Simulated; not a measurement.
The system is BaP2Rh2.

```
CELL_PARAMETERS angstrom
-1.97503 1.97503 6.39543
1.97503 -1.97503 6.39543
1.97503 1.97503 -6.39543
ATOMIC_POSITIONS crystal
Ba 0.00000 0.00000 0.00000
Rh 0.25000 0.75000 0.50000
Rh 0.75000 0.25000 0.50000
P 0.34907 0.34907 0.00000
P 0.65093 0.65093 0.00000
```

The cell is a database's computed one.

Base run:

```yaml
Program: an electronic-structure code
Functional: PBE
Potentials_or_basis: built-in PAW
Cutoff: "420 eV (not typed: the program's choice for these potentials)"
k_mesh: 7 × 7 × 7
Occupations: fermi-dirac, width 0.05 eV
Spin: spin-orbit coupling, no magnetisation
```

Its results: band gap on the k mesh none (metal or under the smearing width); pressure 1.4 GPa; largest force 0.370 eV/Å.

Question: The run is repeated on the same cell with these changes: functional from PBE to LDA. What comes out?

Answer: Band gap on the k mesh none (metal or under the smearing width); pressure -6.0 GPa; largest force 0.133 eV/Å.

LDA binds more tightly than PBE, so the same cell stands under less pressure.

Caveats: the PAW data sets come from PBE, with cores solved anew for the run's functional, which leaves a small shift of forces and pressure (some runs).

Wall time of the runs with 5 atoms in the input: LDA band structure with spin-orbit coupling, 1.8 min; PBE band structure with spin-orbit coupling, 1.9 min. They ran on 2 threads of Intel Xeon Platinum 8488C (Sapphire Rapids). The times give a sense of scale, and aren't a controlled comparison. The hosts were shared with other jobs. The program was a development build.
